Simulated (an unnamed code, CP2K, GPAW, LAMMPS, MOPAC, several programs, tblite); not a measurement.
# HgS (Metacinnabar): cheap methods against density-functional theory, part 2 of 2

Aim: run HgS (Metacinnabar) through methods of unlike cost and see what each gets.

Several programs; a static lattice, no spin polarisation. Earlier steps stand in the parts before.

### Step 6. PBE/DZVP (small basis, CP2K 2026.2)

A small atomic basis brings errors of its own in gap and pressure, and the grid adds noise to the pressure.

Contents of run.inp:

```
&GLOBAL
 PROJECT run
 RUN_TYPE ENERGY_FORCE
 PRINT_LEVEL LOW
&END GLOBAL
&FORCE_EVAL
 METHOD QS
 STRESS_TENSOR ANALYTICAL
 &DFT
  BASIS_SET_FILE_NAME BASIS_MOLOPT
  POTENTIAL_FILE_NAME GTH_POTENTIALS
  &QS
   EXTRAPOLATION USE_GUESS
  &END QS
  &MGRID
   CUTOFF 350
   REL_CUTOFF 50
  &END MGRID
  &XC
   &XC_FUNCTIONAL PBE
   &END XC_FUNCTIONAL
  &END XC
  &KPOINTS
   SCHEME MONKHORST-PACK 5 5 5
   SYMMETRY F
   FULL_GRID F
  &END KPOINTS
  &SCF
   ADDED_MOS 8
   EPS_SCF 1e-6
   MAX_SCF 80
   &DIAGONALIZATION
   &END DIAGONALIZATION
   &MIXING
    METHOD BROYDEN_MIXING
    ALPHA 0.3
   &END MIXING
   &SMEAR
    METHOD FERMI_DIRAC
    ELECTRONIC_TEMPERATURE [K] 232
   &END SMEAR
   &PRINT
    &ITERATION_INFO
    &END ITERATION_INFO
   &END PRINT
  &END SCF
  &PRINT
   &BAND_STRUCTURE
    FILE_NAME bands.bs
    ADDED_MOS 6
    &KPOINT_SET
     UNITS B_VECTOR
     SPECIAL_POINT 0.00000000 0.00000000 0.00000000
     NPOINTS 0
    &END KPOINT_SET
    &KPOINT_SET
     UNITS B_VECTOR
     SPECIAL_POINT -0.50000000 -0.50000000 0.00000000
     NPOINTS 0
    &END KPOINT_SET
    &KPOINT_SET
     UNITS B_VECTOR
     SPECIAL_POINT -0.37500000 -0.37500000 0.25000000
     NPOINTS 0
    &END KPOINT_SET
    &KPOINT_SET
     UNITS B_VECTOR
     SPECIAL_POINT -0.37500000 0.00000000 0.37500000
     NPOINTS 0
    &END KPOINT_SET
    &KPOINT_SET
     UNITS B_VECTOR
     SPECIAL_POINT 0.00000000 0.00000000 0.50000000
     NPOINTS 0
    &END KPOINT_SET
    &KPOINT_SET
     UNITS B_VECTOR
     SPECIAL_POINT -0.50000000 -0.25000000 0.25000000
     NPOINTS 0
    &END KPOINT_SET
    &KPOINT_SET
     UNITS B_VECTOR
     SPECIAL_POINT 0.25000000 0.00000000 0.00000000
     NPOINTS 0
    &END KPOINT_SET
    &KPOINT_SET
     UNITS B_VECTOR
     SPECIAL_POINT 0.00000000 0.25000000 0.00000000
     NPOINTS 0
    &END KPOINT_SET
    &KPOINT_SET
     UNITS B_VECTOR
     SPECIAL_POINT 0.00000000 0.00000000 0.25000000
     NPOINTS 0
    &END KPOINT_SET
    &KPOINT_SET
     UNITS B_VECTOR
     SPECIAL_POINT 0.25000000 0.25000000 0.00000000
     NPOINTS 0
    &END KPOINT_SET
    &KPOINT_SET
     UNITS B_VECTOR
     SPECIAL_POINT 0.25000000 0.00000000 0.25000000
     NPOINTS 0
    &END KPOINT_SET
    &KPOINT_SET
     UNITS B_VECTOR
     SPECIAL_POINT 0.00000000 0.25000000 0.25000000
     NPOINTS 0
    &END KPOINT_SET
    &KPOINT_SET
     UNITS B_VECTOR
     SPECIAL_POINT 0.25000000 0.25000000 0.25000000
     NPOINTS 0
    &END KPOINT_SET
   &END BAND_STRUCTURE
  &END PRINT
 &END DFT
 &SUBSYS
  &CELL
   A 4.19340787 0.00000000 0.00000000
   B 2.09670394 3.63159775 0.00000000
   C 2.09670394 1.21053258 3.42390319
  &END CELL
  &COORD
   SCALED
   Hg -0.00000000 0.00000000 0.00000000
   S 0.25000000 0.25000000 0.25000000
  &END COORD
  &KIND Hg
   BASIS_SET DZVP-MOLOPT-SR-GTH
   POTENTIAL GTH-PBE
  &END KIND
  &KIND S
   BASIS_SET DZVP-MOLOPT-SR-GTH
   POTENTIAL GTH-PBE
  &END KIND
 &END SUBSYS
 &PRINT
  &STRESS_TENSOR
  &END STRESS_TENSOR
  &FORCES
  &END FORCES
 &END PRINT
&END FORCE_EVAL
```

On the command line:

```
$ cp2k.psmp -i run.inp
```

What it wrote (excerpt; [...] marks lines left out):

```text
[...]
 CP2K| version string:                                       CP2K version 2026.2
[...]
                             - Atoms:                                          2
[...]
                             - Spherical basis functions:                     38
[...]
 Number of electrons:                                                         18
[...]
  *** SCF run converged in     9 steps ***
[...]
  Overlap energy of the core charge distribution:               0.00000000042673
  Self energy of the core charge distribution:                -95.44560623928210
  Core Hamiltonian energy:                                     27.38181804443691
  Hartree energy:                                              24.93021094098611
  Exchange-correlation energy:                                 -8.20992379615907
  Electronic entropic energy:                                  -0.00002244718285
  Fermi energy:                                                 0.14574796341869
  Total energy:                                               -51.34352349677425
  Total energy (extrapolated to T->0):                        -51.34351227318282
[...]
 ENERGY| Total FORCE_EVAL ( QS ) energy [hartree]            -51.343531078557859
[...]
```

No gap; pressure 2.5 GPa.

Further single points at scaled volumes (the reference cell, shape and fractional coordinates held; logs not shown):

```csv
volume (Å³/atom),"energy (meV/atom, from the lowest)"
22.94,147.6
24.51,53.1
26.07,8.6
27.64,0.0
29.20,17.5
```

A third-order Birch-Murnaghan fit gives V₀ = 27.29 Å³ an atom and B₀ = 49 GPa, with shape and fractional coordinates held.

### Step 7. PBE/SZV (small basis, CP2K 2026.2)

Contents of run.inp:

```
&GLOBAL
 PROJECT run
 RUN_TYPE ENERGY_FORCE
 PRINT_LEVEL LOW
&END GLOBAL
&FORCE_EVAL
 METHOD QS
 STRESS_TENSOR ANALYTICAL
 &DFT
  BASIS_SET_FILE_NAME BASIS_MOLOPT
  POTENTIAL_FILE_NAME GTH_POTENTIALS
  &QS
   EXTRAPOLATION USE_GUESS
  &END QS
  &MGRID
   CUTOFF 350
   REL_CUTOFF 50
  &END MGRID
  &XC
   &XC_FUNCTIONAL PBE
   &END XC_FUNCTIONAL
  &END XC
  &KPOINTS
   SCHEME MONKHORST-PACK 5 5 5
   SYMMETRY F
   FULL_GRID F
  &END KPOINTS
  &SCF
   ADDED_MOS 8
   EPS_SCF 1e-6
   MAX_SCF 80
   &DIAGONALIZATION
   &END DIAGONALIZATION
   &MIXING
    METHOD BROYDEN_MIXING
    ALPHA 0.3
   &END MIXING
   &SMEAR
    METHOD FERMI_DIRAC
    ELECTRONIC_TEMPERATURE [K] 232
   &END SMEAR
   &PRINT
    &ITERATION_INFO
    &END ITERATION_INFO
   &END PRINT
  &END SCF
  &PRINT
   &BAND_STRUCTURE
    FILE_NAME bands.bs
    ADDED_MOS 6
    &KPOINT_SET
     UNITS B_VECTOR
     SPECIAL_POINT 0.00000000 0.00000000 0.00000000
     NPOINTS 0
    &END KPOINT_SET
    &KPOINT_SET
     UNITS B_VECTOR
     SPECIAL_POINT -0.50000000 -0.50000000 0.00000000
     NPOINTS 0
    &END KPOINT_SET
    &KPOINT_SET
     UNITS B_VECTOR
     SPECIAL_POINT -0.37500000 -0.37500000 0.25000000
     NPOINTS 0
    &END KPOINT_SET
    &KPOINT_SET
     UNITS B_VECTOR
     SPECIAL_POINT -0.37500000 0.00000000 0.37500000
     NPOINTS 0
    &END KPOINT_SET
    &KPOINT_SET
     UNITS B_VECTOR
     SPECIAL_POINT 0.00000000 0.00000000 0.50000000
     NPOINTS 0
    &END KPOINT_SET
    &KPOINT_SET
     UNITS B_VECTOR
     SPECIAL_POINT -0.50000000 -0.25000000 0.25000000
     NPOINTS 0
    &END KPOINT_SET
    &KPOINT_SET
     UNITS B_VECTOR
     SPECIAL_POINT 0.25000000 0.00000000 0.00000000
     NPOINTS 0
    &END KPOINT_SET
    &KPOINT_SET
     UNITS B_VECTOR
     SPECIAL_POINT 0.00000000 0.25000000 0.00000000
     NPOINTS 0
    &END KPOINT_SET
    &KPOINT_SET
     UNITS B_VECTOR
     SPECIAL_POINT 0.00000000 0.00000000 0.25000000
     NPOINTS 0
    &END KPOINT_SET
    &KPOINT_SET
     UNITS B_VECTOR
     SPECIAL_POINT 0.25000000 0.25000000 0.00000000
     NPOINTS 0
    &END KPOINT_SET
    &KPOINT_SET
     UNITS B_VECTOR
     SPECIAL_POINT 0.25000000 0.00000000 0.25000000
     NPOINTS 0
    &END KPOINT_SET
    &KPOINT_SET
     UNITS B_VECTOR
     SPECIAL_POINT 0.00000000 0.25000000 0.25000000
     NPOINTS 0
    &END KPOINT_SET
    &KPOINT_SET
     UNITS B_VECTOR
     SPECIAL_POINT 0.25000000 0.25000000 0.25000000
     NPOINTS 0
    &END KPOINT_SET
   &END BAND_STRUCTURE
  &END PRINT
 &END DFT
 &SUBSYS
  &CELL
   A 4.19340787 0.00000000 0.00000000
   B 2.09670394 3.63159775 0.00000000
   C 2.09670394 1.21053258 3.42390319
  &END CELL
  &COORD
   SCALED
   Hg -0.00000000 0.00000000 0.00000000
   S 0.25000000 0.25000000 0.25000000
  &END COORD
  &KIND Hg
   BASIS_SET SZV-MOLOPT-SR-GTH
   POTENTIAL GTH-PBE
  &END KIND
  &KIND S
   BASIS_SET SZV-MOLOPT-SR-GTH
   POTENTIAL GTH-PBE
  &END KIND
 &END SUBSYS
 &PRINT
  &STRESS_TENSOR
  &END STRESS_TENSOR
  &FORCES
  &END FORCES
 &END PRINT
&END FORCE_EVAL
```

On the command line:

```
$ cp2k.psmp -i run.inp
```

What it wrote (excerpt; [...] marks lines left out):

```text
[...]
 CP2K| version string:                                       CP2K version 2026.2
[...]
                             - Atoms:                                          2
[...]
                             - Spherical basis functions:                     13
[...]
 Number of electrons:                                                         18
[...]
  *** SCF run converged in     9 steps ***
[...]
  Overlap energy of the core charge distribution:               0.00000000042673
  Self energy of the core charge distribution:                -95.44560623928210
  Core Hamiltonian energy:                                     27.91216874793792
  Hartree energy:                                              24.54811663348320
  Exchange-correlation energy:                                 -8.29101417530125
  Electronic entropic energy:                                  -0.00002244709067
  Fermi energy:                                                 0.18104166103746
  Total energy:                                               -51.27635747982615
  Total energy (extrapolated to T->0):                        -51.27634625628082
[...]
 ENERGY| Total FORCE_EVAL ( QS ) energy [hartree]            -51.276354347932980
[...]
```

No gap; pressure 1.3 GPa.

Further single points at scaled volumes (the reference cell, shape and fractional coordinates held; logs not shown):

```
volume (Å³/atom)  energy (meV/atom, from the lowest)
           22.94                               143.0
           24.51                                38.7
           26.07                                 0.0
           27.64                                 8.2
           29.20                                50.1
```

A third-order Birch-Murnaghan fit gives V₀ = 26.52 Å³ an atom and B₀ = 73 GPa, with shape and fractional coordinates held.

### Step 8. PBE (plane waves, the unnamed code)

Contents of input.yaml:

```yaml
crystal:
  lattice:
    - [0.0, 2.9651871438, 2.9651871438]
    - [2.9651871438, 0.0, 2.9651871438]
    - [2.9651871438, 2.9651871438, 0.0]
  atoms:
    - { symbol: Hg, position: [0.0, 0.0, 0.0] }
    - { symbol: S, position: [0.25, 0.25, 0.25] }
kpoints:
  mp_grid: { grid: [8, 8, 8] }
  band_path:
    path:
      - [0.0, 0.0, 0.0]
      - [-0.5, -0.5, 0.0]
      - [-0.375, -0.375, 0.25]
      - [-0.375, 0.0, 0.375]
      - [0.0, 0.0, 0.5]
      - [-0.5, -0.25, 0.25]
    npoints: 1
hamiltonian:
  xc: pbe
scf:
  occupations: { method: fermi_dirac, width: 0.02 }
  n_extra_bands: 4
output:
  forces: true
  stress: true
  eigenvalues: true
```

On the command line:

```
$ dft run input.yaml --threads 2 --pin off --max-ram 3686MiB --backend cpu --events-out ev --progress --plain --runs-dir out
```

What it wrote:

```text
Warning: RAYON_NUM_THREADS=2 ignored (pool sized by the plan → 2); use --threads N
scf.n_extra_bands = 4 over 13 filled bands (N_el = 26.0): the run solves 17 bands
Engine: dft, aarch64-unknown-linux-gnu
Pseudopotentials: kind: paw
Pseudopotential: Hg, paw, valence charge 20, recommended cutoff 420 eV (normal), Hg.paw
Pseudopotential: S, paw, valence charge 6, recommended cutoff 420 eV (normal), S.paw
Functional definition: PBE
  parameter kappa = 0.804
  parameter beta = 0.06672455060314922
  exchange = pbe_x(kappa = kappa, mu = beta*pi^2/3)
  correlation = pbe_c(beta = beta)
Crystal: 2 atoms, lattice volume = 52.142 Å³
Basis set: ecut = 420 eV, 965 PW (Γ), exchange–correlation on 60×60×60 points (8 copies of the dense FFT grid, shifted against one another)
Bands: 17, of which v1, the nominal top of the filled ones, is band 13 counted from 1 (12 counted from 0)
Symmetry: 24 space group operations
Space group: F-43m (ITA 216), of the structure as read, at distance tolerance 3.7e-5 Å
k-points: 29 of 512 (time reversal used)
Non-local potential: Hg, projectors of the file, l = 0: 3, l = 1: 2, l = 2: 2, l = 3: 1
Non-local potential: S, projectors of the file, l = 0: 2, l = 1: 2, l = 2: 2
PAW form: soft (Blöchl's): semilocal exchange-correlation on the pseudo side does not see the compensation charge
PAW one-centre angular grid: Hg, 590 points (default); XC on 64 Gauss nodes
PAW one-centre angular grid: S, 110 points (default); XC on 64 Gauss nodes
Initial density: superposition of atomic densities (neutral atoms: chi_scale 0, normalization atom), corrected by the library's trained network
Initial wavefunctions: pseudopotential atomic-orbital guess
Functional: x = pbe(κ = 0.804, μ = 0.2195149727645171), c = pbe(β = 0.06672455060314922)
SCF iter   1: F=—  HF=-14715.801248 eV  |F-HF|=—  |Δ(HF+E_count)|=         —  Δρ=9.98e-4  dr2=7.11e-4  ethr=1.77e-3  ⟨swp⟩=6.1  Hψ=2598  notcnv=0
preconditioner: auto → none  [insulator: Δε(μ)=0.761 eV  Ē_g=11.298 eV  σ=0.020 eV  W_gap=0.67  n_scr=14 (ndim 8)  ℏωp=21.8 eV  f_vac=0.136  D(μ)=0.13/eV (n_scr^D=0)  ε∞_Penn≈4.7]
SCF iter   2: F=—  HF=-14715.801814 eV  |F-HF|=—  |Δ(HF+E_count)|=   5.66e-4  Δρ=4.90e-4  dr2=1.05e-4  ethr=2.73e-6  ⟨swp⟩=2.7  Hψ=1288  notcnv=0
SCF iter   3: F=—  HF=-14715.801822 eV  |F-HF|=—  |Δ(HF+E_count)|=   8.17e-6  Δρ=1.98e-4  dr2=1.13e-5  ethr=4.03e-7  ⟨swp⟩=2.0  Hψ=721  notcnv=0
SCF iter   4: F=—  HF=-14715.801845 eV  |F-HF|=—  |Δ(HF+E_count)|=   2.32e-5  Δρ=5.51e-5  dr2=8.60e-7  ethr=4.33e-8  ⟨swp⟩=2.1  Hψ=729  notcnv=0
iter 5 did not close the SCF: its close was put off for the readings that it lacked (scf_convergence_deferred on its scf_iter line)
SCF iter   5: F=-14715.801848 eV  HF=-14715.801848 eV  |F-HF|=5.26e-8  |Δ(HF+E_count)|=   2.48e-6  Δρ=7.43e-6  dr2=1.70e-8  ethr=3.31e-9  ⟨swp⟩=2.0  Hψ=755  notcnv=0
SCF iter   6: F=-14715.801848 eV  HF=-14715.801848 eV  |F-HF|=5.18e-10  |Δ(HF+E_count)|=   6.07e-8  Δρ=4.93e-7  dr2=1.03e-10  ethr=6.54e-11  ⟨swp⟩=2.0  Hψ=1735  notcnv=0
SCF 1 converged in 6 iterations: F = -14715.801848 eV  dr2 = 1.03e-10
NSCF: frozen V_eff on 6 k-points
SCF converged after 6 iterations
Free energy (F): -14715.801848 eV
Harris-Foulkes:  -14715.801848 eV  (|F-HF|=5.18e-10)
Internal energy: -14715.801694 eV  (E = F + TS)
E sigma→0 (E₀):  -14715.801771 eV
Entropy (-TS):   -0.000154 eV (-0.077 meV/atom)
Fermi energy:    7.698631 eV
--- Per-component energies (eV) ---
  E_band       = -505.453883
  E_kinetic    = 708.786774
  E_local      = -3487.084084  (includes V_loc(G=0)·N_el)
  E_nonlocal   = 101.666007
  E_hartree    = 1482.275837
  E_xc         = -316.581110
  E_vxc        = -348.481147  (∫ρ·V_xc dr)
  E_paw        = -10544.299436  (= ΣΔE_a)
  E_vpaw       = -444.893705  (= ΣTr[D̂ρ^β])
  E_aug_tail   = 0.000945  (compensation charges beyond the density's cutoff)
  E_ewald      = -2660.566628
  E_smearing   = -0.000154  (= −TS)
  E_closure    = 0.000000  (closes the sum)
  Σ components = -14715.801848   (vs F -14715.801848, Δ=0.00e0)
--- Forces (eV/Å), atoms counted from 1 ---
  atom   1  Hg     0.00000000    -0.00000000     0.00000000
  atom   2  S     -0.00000000     0.00000000     0.00000000
  max |Σ_I F_I| component: 2.50e-16 eV/Å
--- Stress (GPa, compression-positive) ---
        1.678612      -0.000000      -0.000000
       -0.000000       1.678612       0.000000
       -0.000000       0.000000       1.678612
  P = ⅓ Tr σ = 1.6786 GPa (16.786 kbar)
--- Band table (eV; the first three rows and the last of 29) ---
  k-point 0: bands = ["-106.3778", "-54.8523", "-54.8523", "-54.8523", "-5.2974", "0.8324", "0.8324", "0.8324", "1.6653", "1.6653", "7.1902", "7.6845", "7.6845", "7.6845", "13.7471", "13.7471", "13.7471"]
  k-point 1: bands = ["-106.3778", "-54.8524", "-54.8523", "-54.8523", "-5.2275", "0.8615", "0.8667", "0.8667", "1.6630", "1.6630", "6.1968", "7.5443", "7.5443", "8.4501", "13.3525", "13.9420", "13.9420"]
  k-point 2: bands = ["-106.3778", "-54.8526", "-54.8523", "-54.8523", "-5.0543", "0.9425", "0.9425", "1.0129", "1.6712", "1.6712", "4.8200", "7.2205", "7.2205", "9.0629", "13.2875", "14.2978", "14.2978"]
  k-point 28: bands = ["-106.3778", "-54.8528", "-54.8527", "-54.8526", "-4.6345", "1.1556", "1.2798", "1.5682", "1.6102", "2.3647", "2.7532", "5.0807", "5.5026", "11.3922", "13.0209", "14.4072", "15.6014"]
```

Run time: 1.7 s. Hardware: 2 threads of Arm Neoverse V1, shared host; peak memory 0.31 GiB.

No gap; pressure 1.7 GPa.

An earlier relaxation at this level, not shown, gives 26.89 Å³ an atom.

Further single points at scaled volumes (its own cell, shape and fractional coordinates held; logs not shown):

```
volume (Å³/atom)  energy (meV/atom, from the lowest)
           25.27                                17.5
           26.08                                 4.2
           26.89                                 0.0
           27.69                                 3.4
           28.50                                13.3
```

A third-order Birch-Murnaghan fit gives V₀ = 26.90 Å³ an atom and B₀ = 50 GPa, with shape and fractional coordinates held.

### Step 9. r2SCAN (plane waves, the unnamed code)

Edit input.yaml of step 8 so:

```diff
@@ -20,3 +20,3 @@
 hamiltonian:
-  xc: pbe
+  xc: r2scan
 scf:
```

On the command line:

```
$ dft run input.yaml --threads 2 --pin off --max-ram 3686MiB --backend cpu --events-out ev --progress --plain --runs-dir out
```

What it wrote (excerpt; [...] marks lines left out):

```text
Warning: RAYON_NUM_THREADS=2 ignored (pool sized by the plan → 2); use --threads N
scf.n_extra_bands = 4 over 13 filled bands (N_el = 26.0): the run solves 17 bands
[...]
[... 1 set-up line as earlier in the session ...]
Pseudopotential: Hg, paw, valence charge 20, recommended cutoff 500 eV (meta_gga), Hg.paw
Pseudopotential: S, paw, valence charge 6, recommended cutoff 500 eV (meta_gga), S.paw
Functional definition: r2SCAN
[...]
Crystal: 2 atoms, lattice volume = 52.142 Å³
[...]
  atom   2  S     -0.00000000     0.00000000     0.00000000
[...]
--- Stress (GPa, compression-positive) ---
       -0.052215       0.000000      -0.000000
       -0.000000      -0.052215       0.000000
       -0.000000       0.000000      -0.052215
  P = ⅓ Tr σ = -0.0522 GPa (-0.522 kbar)
--- Band table (eV; the first three rows and the last of 29) ---
  k-point 0: bands = ["-108.9526", "-56.8178", "-56.8178", "-56.8178", "-6.0999", "0.2974", "0.2974", "0.2974", "1.1735", "1.1735", "7.2162", "7.4294", "7.4294", "7.4294", "13.9322", "13.9322", "13.9322"]
[...]
```

It took 4.1 s on 2 threads of Arm Neoverse V1, shared host; peak memory 0.45 GiB.

No gap; pressure -0.1 GPa.

An earlier relaxation at this level, not shown, gives 26.07 Å³ an atom.

Further single points at scaled volumes (its own cell, shape and fractional coordinates held; logs not shown):

| volume (Å³/atom) | energy (meV/atom, from the lowest) |
| --- | --- |
| 24.51 | 19.1 |
| 25.29 | 4.4 |
| 26.07 | 0.0 |
| 26.85 | 4.1 |
| 27.64 | 15.5 |

A third-order Birch-Murnaghan fit gives V₀ = 26.06 Å³ an atom and B₀ = 58 GPa, with shape and fractional coordinates held.

### Step 10. All methods side by side

Run the same way but not shown above: GFN1-xTB (tblite), GFN2-xTB (tblite), PBE/single-zeta, coarse PBE.

Gap and time are those of the single point on the reference cell; the volume comes from each method's relaxation, or else from its energy curve; the modulus is at fixed shape. Times are rough (shared host).

```
           method                 kind  gap (eV)  volume (Å³/atom)  B₀ (GPa)  atoms computed  CPU time
  CdTeZnSeHgS0.sw          force field         –             25.13        69               2         –
              PM6       semi-empirical      5.54                 –         –              64         –
              PM7       semi-empirical      5.19                 –         –              64         –
GFN1-xTB (tblite)        tight binding      0.00             25.01        44              64         –
GFN2-xTB (tblite)        tight binding      0.00                 –         –              64         –
         PBE/DZVP          small basis      0.00             27.29        49               2         –
  PBE/single-zeta          small basis      0.00                 –         –               2         –
          PBE/SZV          small basis      0.00             26.52        73               2         –
       coarse PBE  low cutoff and mesh      0.00                 –         –               2     1.1 s
              PBE          plane waves      0.00             26.89        50               2     3.2 s
           r2SCAN          plane waves      0.00             26.07        58               2     7.8 s
```

### Step 11. Results

What follows sums up all 2 parts.

| quantity | value |
| --- | --- |
| r2SCAN | no gap, 26.07 Å³/atom, B₀ 58 GPa |
| gap: nearest and farthest of the other methods | GFN1-xTB (tblite), GFN2-xTB (tblite), PBE/DZVP, PBE/single-zeta, PBE/SZV, coarse PBE (about 0.00 eV off); PM6 (+5.54 eV) |
| volume: nearest and farthest of the other methods | PBE/SZV (+1.7 %), PBE/DZVP (+4.7 %) |
| bulk modulus: nearest and farthest of the other methods | PBE/DZVP (-15 %), PBE/SZV (+25 %) |

What this shows: For the gap (full PBE left aside), GFN1-xTB (tblite), GFN2-xTB (tblite), PBE/DZVP, PBE/single-zeta, PBE/SZV, coarse PBE tie for nearest to r2SCAN; PM6 is farthest. For the volume, of the 4 methods compared (full PBE left aside), PBE/SZV comes nearest to r2SCAN and PBE/DZVP is farthest. Among the 4 methods compared for the bulk modulus (full PBE left aside), PBE/DZVP is nearest to r2SCAN and PBE/SZV farthest. Classical potentials are fitted to lattice constants of common crystals, so a close volume there is built in, not predicted. A minimal basis or a coarse cutoff and mesh shifts results by its own error, so closeness to r2SCAN can be chance. Cluster runs see only the k-points that fold onto the zone centre, so their gaps can miss the band edges. No volume is given for PM6, PM7, GFN2-xTB (tblite), PBE/single-zeta, coarse PBE, which can hide a larger miss. PM6, PM7 disagree with r2SCAN even on whether there is a gap. Semilocal functionals can close a small real gap, so r2SCAN's «no gap» may be its own error. r2SCAN is a yardstick, not the truth. Spin-orbit coupling is left out throughout.
